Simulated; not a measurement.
## ScHg: a vibration from a frozen displacement

These are results of DFT PBEsol, scalar-relativistic, plane waves, PAW, not measurements. Settings: plane waves to 420 eV, k-mesh 14×14×14 (Γ-centred), Gaussian smearing 0.15 eV. Spin–orbit coupling is left out, which matters for the heavy elements here. No spin polarisation. Energies are free energies at this smearing, counted from the undisturbed cell; pressure is positive in compression.

Zero of the scan (as given, not relaxed at this level; it stands at -0.9 GPa, and it needn't be the usual structure):

```yaml
crystal:
  lattice:
    - [3.48000, 0.00000, 0.00000]
    - [0.00000, 3.48000, 0.00000]
    - [0.00000, 0.00000, 3.48000]
  atoms:
    - { symbol: Sc, position: [0.50000, 0.50000, 0.50000] }
    - { symbol: Hg, position: [0.00000, 0.00000, 0.00000] }
```

Every Sc atom is moved by x along the Cartesian unit vector (0.707, 0.707, 0.000); the cell and all other atoms stay fixed. The cell's volume is 42.14 Å³; the moved atoms weigh 44.956 u together and the others 200.592 u. Some rows repeat others by symmetry and weren't run.

| x (Å) | ΔE (meV/cell) | total force on the moved atoms along the move (eV/Å) | pressure (GPa) |
| --- | --- | --- | --- |
| -0.2000 | 55.21 | 0.5701 | 0.0186 |
| -0.1750 | 41.94 | 0.4914 | -0.2014 |
| -0.1500 | 30.61 | 0.4158 | -0.3925 |
| -0.1250 | 21.14 | 0.3425 | -0.5543 |
| -0.1000 | 13.46 | 0.2715 | -0.6868 |
| -0.0750 | 7.55 | 0.2021 | -0.7899 |
| -0.0500 | 3.34 | 0.1341 | -0.8635 |
| -0.0250 | 0.83 | 0.0669 | -0.9076 |
| 0.0000 | 0.00 | 0.0000 | -0.9224 |
| 0.0250 | 0.83 | -0.0669 | -0.9076 |
| 0.0500 | 3.34 | -0.1341 | -0.8635 |
| 0.0750 | 7.55 | -0.2021 | -0.7899 |
| 0.1000 | 13.46 | -0.2715 | -0.6868 |
| 0.1250 | 21.14 | -0.3425 | -0.5543 |
| 0.1500 | 30.61 | -0.4158 | -0.3925 |
| 0.1750 | 41.94 | -0.4914 | -0.2014 |
| 0.2000 | 55.21 | -0.5701 | 0.0186 |

Q: What frequency belongs to this motion?

A: The force constant is k = −dF/dx = 2.676 eV/Å², from the parabola through x = -0.0250, 0 and 0.0250. In every cell the moved atoms swing against the rest, so the mass is μ = m₁m₂/(m₁ + m₂) = 36.725 u, and ν̃ = 521.5 cm⁻¹ × √(|k|/μ) = 141 cm⁻¹. To first order in x, and within 1 %, the force on every atom lies along the move and, within each of the two groups, in proportion to the atom's mass, so this is itself a mode at the zone centre of this cell.

Q: How far does the harmonic law reach?

A: At x = -0.200 Å, kx²/2 = 53.51 meV against the computed 55.21 meV (+3.2 %): the well is still close to harmonic there.

Q: The pressure changes with x². What does that say about the frequency under compression?

A: With E = k(V)x²/2, k ∝ V^(−2γ) and x scaling with the cell as V^(1/3), P − P0 = −∂E/∂V = (2γ − 2/3) ΔE/V. At x = 0.0500 Å, V(P − P0) = 42.14 × 0.05889 / 160.2 eV = 15.49 meV and ΔE = 3.34 meV, so γ = 1/3 + V(P − P0)/(2ΔE) = 2.65. This is the Grüneisen parameter of the motion under uniform scaling of the cell: shrinking the cell evenly by 1 % in volume raises the frequency by about 2.65 %.

In a metal these slopes depend on the k mesh and the smearing.

Time and hardware: 9 of the runs behind this (PBEsol single point; inputs of 2 atoms) took 4.5 to 42 s of wall time each (median 29 s), on one thread of Arm Neoverse V1. Launch command: `dft run input.yaml --threads 1 --pin off --max-ram 2560MiB --backend cpu --events-out ev --progress --plain --runs-dir out`. The hosts were shared, and the program was a development build.
